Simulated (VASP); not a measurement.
Set up this calculation in VASP 6.6.1, as the native input.

```
Task                   : single point
Functional             : PBEsol
Potentials or basis    : VASP PAW PBE potentials, release 64 (Zr_sv, N_h)
Cutoff                 : 900 eV
k mesh                 : 15 × 15 × 8
Occupations            : gaussian, width 0.1 eV
Spin                   : no spin polarisation
Further INCAR settings : ALGO = Fast; EDIFF = 1e-06; NBANDS = 25
```

The structure of ZrN lies in POSCAR:

```
ZrN
1.0
    3.1643600000      0.0000000000      0.0000000000
   -1.5821800000      2.7404200000      0.0000000000
    0.0000000000      0.0000000000      5.4418100000
Zr N
2 2
Direct
    0.6666700000      0.3333300000      0.7499600000
    0.3333300000      0.6666700000      0.2500400000
    0.0000000000      0.0000000000      0.0000000000
    0.0000000000      0.0000000000      0.5000000000
```

The cell comes from a database or a generator and needn't be the stable form of this composition.

These files were run (other wordings do the same):

INCAR

```
PREC = Accurate ; ENCUT = 900
EDIFF = 1E-6 ; ISMEAR = 0
SIGMA = 0.1 ; LREAL = False
LASPH = True ; NELM = 60
ALGO = Fast ; ISIF = 2
LWAVE = False ; LCHARG = True
GGA = PS ; LELF = True
LVHAR = True ; NBANDS = 25
```

KPOINTS

```
regular mesh
0
Gamma
  15 15 8
```

Potentials or basis: VASP PAW PBE potentials, release 64 (Zr_sv, N_h).

Run with:

```sh
$ cat potpaw_PBE.64/Zr_sv/POTCAR potpaw_PBE.64/N_h/POTCAR > POTCAR
$ mpirun -np 1 vasp_std > vasp.out
```

Results of the run:

| Property | Result |
| --- | --- |
| Pressure | 0.0 GPa |
| Largest force | 0.004 eV/Å |
| Band gap on the k mesh | none (metal or under the smearing width) |

Caveat: the cutoff is under 1.25 times the usual one of these potentials, so pressure, stress and relaxed cells hold a basis-set (Pulay) error; the PAW data sets were made with another functional, which shifts forces and pressure a little.

Wall time 23 min on 1 thread of Intel(R) Xeon(R) Platinum 8488C (Sapphire Rapids) (shared host), peak memory 1.1 GiB.
